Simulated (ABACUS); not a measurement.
# BaZn2As2 (I4/mmm) in ABACUS: a series of runs

One crystal, BaZn2As2, is run at these levels: LDA, PBEsol; tasks: band structure, equation of state.

Everything below comes from runs of ABACUS 3.10.1. Logs are shortened: lines on timing, memory, paths and dates and some standing lists are left out, and cuts for length are marked.

**1. The structure**

It takes space group I4/mmm (No. 139, tetragonal). Conventional cell: a = 4.108 Å, b = 4.108 Å, c = 13.622 Å, α = 90.00°, β = 90.00°, γ = 90.00°. Ba (site symmetry 4/mmm) has 8 As at 3.46 Å and 8 Zn at 3.98 Å as nearest neighbours. Around As (site symmetry 4mm) lie 4 Zn at 2.55 Å. Around Zn (site symmetry -4m2) lie 4 As at 2.55 Å and 4 Zn at 2.90 Å.

The cell is a database's computed one.

**2. Band structure, LDA**

File INPUT:

```
INPUT_PARAMETERS
suffix              BaZn2As2
calculation         nscf
basis_type          pw
pseudo_dir          ./
symmetry            -1
dft_functional      pz
ecutwfc             84.0
pseudo_rcut         7
nspin               1
nbands              54
ks_solver           dav
smearing_method     fd
smearing_sigma      0.00367493
scf_thr             1e-08
scf_nmax            100
mixing_type         broyden
mixing_beta         0.7
init_chg            file
pw_diag_thr         1e-07
out_band            1
kpar                4
```

File STRU:

```
ATOMIC_SPECIES
Ba 137.3270 Ba.upf
As 74.9216 As.upf
Zn 65.3800 Zn.upf

LATTICE_CONSTANT
1.8897261246

LATTICE_VECTORS
-2.0537858606 2.0537858606 6.8109733398
2.0537858606 -2.0537858606 6.8109733398
2.0537858606 2.0537858606 -6.8109733398

ATOMIC_POSITIONS
Direct

Ba
0.0
1
0.0000000000 0.0000000000 0.0000000000 1 1 1

As
0.0
2
0.3613891200 0.3613891200 0.0000000000 1 1 1
0.6386108800 0.6386108800 0.0000000000 1 1 1

Zn
0.0
2
0.2500000000 0.7500000000 0.5000000000 1 1 1
0.7500000000 0.2500000000 0.5000000000 1 1 1
```

File KPT:

```
K_POINTS
13
Line
0.00000000 0.00000000 0.00000000 6 // G
0.00000000 0.00000000 0.50000000 6 // X
-0.04546341 0.04546341 0.50000000 6 // Y
-0.27273170 0.27273170 0.27273170 6 // S
0.00000000 0.00000000 0.00000000 6 // G
0.50000000 0.50000000 -0.50000000 6 // Z
0.27273170 0.72726830 -0.27273170 6 // S1
0.00000000 0.50000000 0.00000000 6 // N
0.25000000 0.25000000 0.25000000 6 // P
0.50000000 0.50000000 -0.04546341 6 // Y1
0.50000000 0.50000000 -0.50000000 1 // Z
0.00000000 0.00000000 0.50000000 6 // X
0.25000000 0.25000000 0.25000000 1 // P
```

Potentials or basis: PseudoDojo NC SR 0.4.1 LDA standard, plane waves.

Started as:

```console
OMP_NUM_THREADS=1 mpirun -np 4 abacus > log
```

running log:

```text
ABACUS v3.10.1

               Atomic-orbital Based Ab-initio Computation at UStc

 ------------------------------------------------------------------------------------

 READING GENERAL INFORMATION
                           global_out_dir = OUT.BaZn2As2/
                           global_in_card = INPUT
                               pseudo_dir = ./
                              orbital_dir =
                                    DSIZE = 4
                                    GSIZE = 1

 READING UNITCELL INFORMATION
                                    ntype = 3
                  lattice constant (Bohr) = 1.88973
              lattice constant (Angstrom) = 1

 READING ATOM TYPE 1
                               atom label = Ba
                      L=0, number of zeta = 1
                      L=1, number of zeta = 1
                      L=2, number of zeta = 1
             number of atom for this type = 1

 READING ATOM TYPE 2
                               atom label = As
                      L=0, number of zeta = 1
                      L=1, number of zeta = 1
                      L=2, number of zeta = 1
             number of atom for this type = 2

 READING ATOM TYPE 3
                               atom label = Zn
                      L=0, number of zeta = 1
                      L=1, number of zeta = 1
                      L=2, number of zeta = 1
             number of atom for this type = 2

                        TOTAL ATOM NUMBER = 5
DIRECT COORDINATES
    atom                   x                   y                   z     mag                  vx                  vy                  vz
taud_Ba1            0.0000000000        0.0000000000        0.0000000000  0.0000        0.0000000000        0.0000000000        0.0000000000
taud_As1            0.3613891200        0.3613891200        0.0000000000  0.0000        0.0000000000        0.0000000000        0.0000000000
taud_As2            0.6386108800        0.6386108800        0.0000000000  0.0000        0.0000000000        0.0000000000        0.0000000000
taud_Zn1            0.2500000000        0.7500000000        0.5000000000  0.0000        0.0000000000        0.0000000000        0.0000000000
taud_Zn2            0.7500000000        0.2500000000        0.5000000000  0.0000        0.0000000000        0.0000000000        0.0000000000

                          Volume (Bohr^3) = 775.49
                             Volume (A^3) = 114.916

 Lattice vectors: (Cartesian coordinate: in unit of a_0)
             -2.05379            +2.05379            +6.81097
             +2.05379            -2.05379            +6.81097
             +2.05379            +2.05379            -6.81097
 Reciprocal vectors: (Cartesian coordinate: in unit of 2 pi/a_0)
                   +0           +0.243453          +0.0734109
            +0.243453                  +0          +0.0734109
            +0.243453           +0.243453                  +0
 The esolver type has been set to : ksdft_pw

                PAO radial cut off (Bohr) = 7

 Read in pseudopotential file is Ba.upf
                     pseudopotential type = NC
          exchange-correlation functional = SLAPWNOGXNOGC
                 nonlocal core correction = 1
                        valence electrons = 10
                                     lmax = 2
                           number of zeta = 3
                     number of projectors = 6
                           L of projector = 0
                           L of projector = 0
                           L of projector = 1
                           L of projector = 1
                           L of projector = 2
                           L of projector = 2
 XC functional updated to : pz
          exchange-correlation functional = PZ
[... 147 lines left out ...]
 projector 3 L=1
 projector 4 L=1
 projector 5 L=2
 projector 6 L=2
 As non-local projectors:
 projector 1 L=0
 projector 2 L=0
 projector 3 L=1
 projector 4 L=1
 projector 5 L=2
 projector 6 L=2
 Zn non-local projectors:
 projector 1 L=0
 projector 2 L=0
 projector 3 L=1
 projector 4 L=1
 projector 5 L=2
 projector 6 L=2
      TOTAL NUMBER OF NONLOCAL PROJECTORS = 90

 Init Non-Local PseudoPotential table :
 Init Non-Local-Pseudopotential done.

                                     npwx = 10108

 Make real space PAO into reciprocal space.
       max mesh points in Pseudopotential = 701
     dq(describe PAO in reciprocal space) = 0.01
                                    max q = 1104

 number of pseudo atomic orbitals for Ba is 3
WARNING: norm of atomic wavefunction # 2 of atomic type Ba is 0.999994, renormalized
WARNING: norm of atomic wavefunction # 3 of atomic type Ba is 0.951606, renormalized

 number of pseudo atomic orbitals for As is 3
WARNING: norm of atomic wavefunction # 2 of atomic type As is 0.999981, renormalized
WARNING: norm of atomic wavefunction # 3 of atomic type As is 0.998566, renormalized

 number of pseudo atomic orbitals for Zn is 4
WARNING: norm of atomic wavefunction # 3 of atomic type Zn is 0.999997, renormalized
WARNING: norm of atomic wavefunction # 4 of atomic type Zn is 0.998643, renormalized

 -------------------------------------------
 NONSELF-CONSISTENT
 -------------------------------------------

                                 init_chg = file
 try to read charge from file
 Read in the charge density: OUT.BaZn2As2//BaZn2As2-CHARGE-DENSITY.restart

 PW ALGORITHM --------------- ION=   1  ELEC=   1--------------------------------

 k(1/68) Iter steps (avg)=12 threshold=1e-07

 k(2/68) Iter steps (avg)=11 threshold=1e-07

 k(3/68) Iter steps (avg)=11 threshold=1e-07

 k(4/68) Iter steps (avg)=12 threshold=1e-07

 k(5/68) Iter steps (avg)=11 threshold=1e-07
 k(6/68) Iter steps (avg)=12 threshold=1e-07
 k(7/68) Iter steps (avg)=13 threshold=1e-07
 k(8/68) Iter steps (avg)=12 threshold=1e-07
 k(9/68) Iter steps (avg)=12 threshold=1e-07
 k(10/68) Iter steps (avg)=12 threshold=1e-07
 k(11/68) Iter steps (avg)=12 threshold=1e-07
 k(12/68) Iter steps (avg)=12 threshold=1e-07
 k(13/68) Iter steps (avg)=12 threshold=1e-07
 k(14/68) Iter steps (avg)=13 threshold=1e-07
 k(15/68) Iter steps (avg)=14 threshold=1e-07
 k(16/68) Iter steps (avg)=12 threshold=1e-07
 k(17/68) Iter steps (avg)=11 threshold=1e-07
[... levels at 17 k points of this process ...]

 Density error is 0.00000000000
                          Error Threshold = 1.00000000000e-07
----------------------------------------------------------
     Energy           Rydberg                 eV
----------------------------------------------------------
 E_KohnSham     -1316.1642583184     -17907.3334170743
 E_KS(sigma->0) -1316.1637890862     -17907.3270328432
 E_Harris       -1316.1642583184     -17907.3334170743
 E_band         -121.3127803898      -1650.5450535239
 E_one_elec     -1111.8621875608     -15127.6611415719
 E_Hartree      582.6801842876       7927.7706180011
 E_xc           -195.4231353625      -2658.8681619552
 E_Ewald        -591.5581812183      -8048.5619630861
 E_entropy(-TS) -0.0009384643        -0.0127684623
 E_descf        0.0000000000         0.0000000000
 E_exx          0.0000000000         0.0000000000
 E_Fermi        0.8050031757         10.9526300971
----------------------------------------------------------

 charge density convergence is achieved
 final etot is -17907.333417 eV
 EFERMI = 10.952630097 eV

 STATE ENERGY(eV) AND OCCUPATIONS    NSPIN == 1
 1/17 kpoint (Cartesian) = 0.0000 0.0000 0.0000 (10065 pws)
       1       -114.518      0.0294118
       2       -114.517      0.0294118
       3       -69.1372      0.0294118
       4       -69.1372      0.0294118
       5       -69.1313      0.0294118
       6       -69.1313      0.0294118
[... 326 lines left out ...]
      53        20.0181    5.32721e-81
      54        20.1500    3.81071e-82

[... levels at 11 further k points ...]

 --------------------------------------------
 !FINAL_ETOT_IS -17907.33341707431 eV
 --------------------------------------------

 Output bands in file: OUT.BaZn2As2/BANDS_1.dat
```

Run time: 60 s. Hardware: 4 MPI ranks of AMD EPYC 9R45 (Zen 5), shared host; peak memory 1.6 GiB.

Levels at the corners of the path, in eV from the Fermi level:
```
point  band 37  band 38  band 39  band 40  band 41  band 42  band 43  band 44
    Γ    -2.38    -0.03    -0.03     0.20     0.31     0.67     1.17     2.20
    X    -3.61    -3.26    -2.59    -2.19     1.10     1.62     2.84     3.66
    Y    -3.59    -3.22    -2.63    -2.20     1.23     1.77     2.80     3.68
    S    -1.96    -1.29    -1.08    -0.48     0.60     1.55     1.99     3.01
    Γ    -2.38    -0.03    -0.03     0.20     0.31     0.67     1.17     2.20
    Z    -2.19    -2.19    -0.36    -0.36    -0.20     0.83     2.03     3.42
   S1    -1.96    -1.29    -1.08    -0.48     0.60     1.55     1.99     3.01
    N    -1.69    -1.61    -1.17    -0.65     0.90     1.75     2.34     2.83
    P    -3.56    -2.92    -2.92    -2.30     1.95     2.07     2.16     2.16
   Y1    -3.59    -3.22    -2.63    -2.20     1.23     1.77     2.80     3.68
    Z    -2.19    -2.19    -0.36    -0.36    -0.20     0.83     2.03     3.42
    X    -3.61    -3.26    -2.59    -2.19     1.10     1.62     2.84     3.66
    P    -3.56    -2.92    -2.92    -2.30     1.95     2.07     2.16     2.16
```

Caveat: this release of the barium file is off; the density is read from an earlier self-consistent run, whose mesh may be coarse; spin-orbit coupling is left out, which moves the levels of the heavy elements.

(Continued in part 2 of 3.)
